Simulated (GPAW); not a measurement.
**Ti3AlC in GPAW: convergence with plane-wave cutoff (eV)**

Input of the first run (plane-wave cutoff (eV) 300); the others differ in this setting and in those tied to it:

Contents of run.py:

```python
from ase.dft.bandgap import bandgap
from ase.io import read, write
from ase.units import GPa
from gpaw import GPAW, PW

atoms = read('POSCAR')

calc = GPAW(mode=PW(300),
            xc='LDA',
            kpts={'size': (5, 5, 5), 'gamma': True},
            occupations={'name': 'fermi-dirac', 'width': 0.05},
            nbands=41,
            convergence={'density': 1e-05, 'energy': 1e-05},
            maxiter=100,
            txt='gpaw.txt')
atoms.calc = calc
energy = atoms.get_potential_energy()
forces = atoms.get_forces()
stress = atoms.get_stress()
calc.write('gs.gpw')
write('result.traj', atoms)
print(f'Energy: {energy:.6f} eV')
print('Forces (eV/A):')
print(forces.round(4))
print('Stress (GPa):', (stress / GPa).round(3))
print('Fermi level:', round(calc.get_fermi_level(), 4), 'eV')
print(f'Gap: {bandgap(calc)[0]:.4f} eV, direct: {bandgap(calc, direct=True)[0]:.4f} eV')
```

POSCAR

```
Ti3AlC
1.0
    4.1699373300      0.0000000000      0.0000000000
    0.0000000000      4.1699373300      0.0000000000
    0.0000000000      0.0000000000      4.1699373300
Ti Al C
3 1 1
Direct
    0.0000000000      0.5000000000      0.5000000000
    0.5000000000      0.0000000000      0.5000000000
    0.5000000000      0.5000000000      0.0000000000
    0.0000000000      0.0000000000      0.0000000000
    0.5000000000      0.5000000000      0.5000000000
```

Potentials or basis: the program's PAW data sets (release 1.2.1) made for this functional, pw.

Command:

```console
$ OMP_NUM_THREADS=1 python run.py
```

The cell comes from a database or a generator and needn't be the stable form of this composition.

Hardware: 1 thread of Arm Neoverse V2, on a shared host.

| plane-wave cutoff (eV) | energy less the tightest run, at zero smearing (meV/atom) | pressure (GPa) | SCF cycles | CPU time (s) | peak memory (GiB) |
| --- | --- | --- | --- | --- | --- |
| 300 | 317.71 | -15.46 | 11 | 8.5 | 0.15 |
| 350 | 160.81 | -12.58 | 11 | 9.2 | 0.15 |
| 400 | 82.05 | -9.35 | 11 | 9.6 | 0.16 |
| 500 | 42.26 | -7.05 | 11 | 16 | 0.18 |
| 600 | 29.07 | -7.30 | 11 | 18 | 0.18 |
| 700 | 15.30 | -7.23 | 11 | 23 | 0.21 |
| 800 | 6.67 | -6.98 | 11 | 27 | 0.22 |
| 1000 | 1.02 | -6.72 | 11 | 31 | 0.27 |
| 1200 | 0.00 | -6.65 | 11 | 50 | 0.31 |

Against the tightest run, the pressure stays within 0.1 GPa from 1000 on. Not settled before the last step: the energy (to 1 meV/atom). The tightest run that finished is the yardstick and may itself not be fully converged.
